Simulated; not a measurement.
Single points with r2SCAN, PAW, spin-restricted, at the geometries given.

Question: Rank them by the largest positive Bader charge, smallest first.
A.
SiS2 (500 eV, 7×7×7 mesh on the cell that ran, as a rule the primitive one, fermi-dirac 0.1 eV)
```cif
data_structure
_symmetry_space_group_name_H-M 'I-42d'
_symmetry_Int_Tables_number 122
_cell_length_a 5.3502
_cell_length_b 5.3502
_cell_length_c 8.6058
_cell_angle_alpha 90.000
_cell_angle_beta 90.000
_cell_angle_gamma 90.000
_cell_volume 246.34
loop_
_atom_site_label
_atom_site_type_symbol
_atom_site_symmetry_multiplicity
_atom_site_Wyckoff_symbol
_atom_site_fract_x
_atom_site_fract_y
_atom_site_fract_z
_atom_site_occupancy
S1 S 8 d 0.22720 0.25000 0.12500 1
Si1 Si 4 a 0.00000 0.00000 0.00000 1
```
B.
InBi (500 eV, 11×11×11 mesh on the cell that ran, as a rule the primitive one, fermi-dirac 0.1 eV)
Space group R-3m:H (No. 166). a = 3.700 Å, b = 3.700 Å, c = 13.640 Å, α = 90.00°, β = 90.00°, γ = 120.00°
```tsv
atom	site	symmetry	x	y	z
In	3b	-3m	0.6667	0.3333	0.8333
Bi	3a	-3m	0.0000	0.0000	0.0000
```
C.
Cu (500 eV, 16×16×16 mesh on the cell that ran, as a rule the primitive one, fermi-dirac 0.1 eV)
```cif
data_structure
_symmetry_space_group_name_H-M 'Fm-3m'
_symmetry_Int_Tables_number 225
_cell_length_a 3.6735
_cell_length_b 3.6735
_cell_length_c 3.6735
_cell_angle_alpha 90.000
_cell_angle_beta 90.000
_cell_angle_gamma 90.000
_cell_volume 49.57
loop_
_atom_site_label
_atom_site_type_symbol
_atom_site_symmetry_multiplicity
_atom_site_Wyckoff_symbol
_atom_site_fract_x
_atom_site_fract_y
_atom_site_fract_z
_atom_site_occupancy
Cu1 Cu 4 a 0.00000 0.00000 0.00000 1
```

Answer: C (+0.00 e), B (+0.19 e), A (+2.74 e).

Origins: SiS2, a database entry at a rescaled volume; InBi, a known structure type with other elements, at an estimated volume; Cu, a database entry at a rescaled volume. Caveats for one or more cells: atoms or cell far from equilibrium.

Timing: 3 timed runs behind this took 4.8 to 61 s of wall time each, on one thread (processor not recorded). The program was a development build.
